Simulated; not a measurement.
Structures of SiNi$_{3}$: which is lowest?

Plane-wave DFT with scalar-relativistic PAW potentials, cutoff 420 eV, Γ-centred meshes chosen by cell and gap, Gaussian smearing with energies taken to zero width. Every cell was relaxed (cell and atoms) in a run of its own, within the symmetry of its start. Functional: PBE.

Relaxed structures (starts from databases or built by putting these elements on another compound's sites):
A. Fm-3m, 4 atoms in the computed cell, a = 5.581 Å; sites (symmetry × multiplicity) Si m-3m × 4, Ni -43m × 8 + m-3m × 4; start: built
B. Pm-3m, 4 atoms in the computed cell, a = 3.506 Å; sites (symmetry × multiplicity) Si m-3m × 1, Ni 4/mm.m × 3; start: database

Problem. Rank them by energy. Could pressure change the order?

Solution.
```tsv
structure	group	E − E(lowest) (meV/atom)	V (Å³/atom)	gap on mesh (eV)
B	Pm-3m	0.0	10.78	0.00
A	Fm-3m	87	10.87	0.00
```

B is lowest, 87 meV/atom under A. The lowest is also the densest of these, so pressure wouldn't bring one of the others in at first order. Other structures may lie lower than all of these, and vibrations aren't counted.

Spin polarisation was left out, and a magnetic state may lie lower.

Timing: of two timed runs behind this (PBE cell relaxation; inputs of 4 atoms), the shorter needed 16 s of wall time and the longer 74 s, on one thread of Arm Neoverse N1 or Intel Xeon 6975P-C (Granite Rapids). The hosts were shared, and the program was a development build.
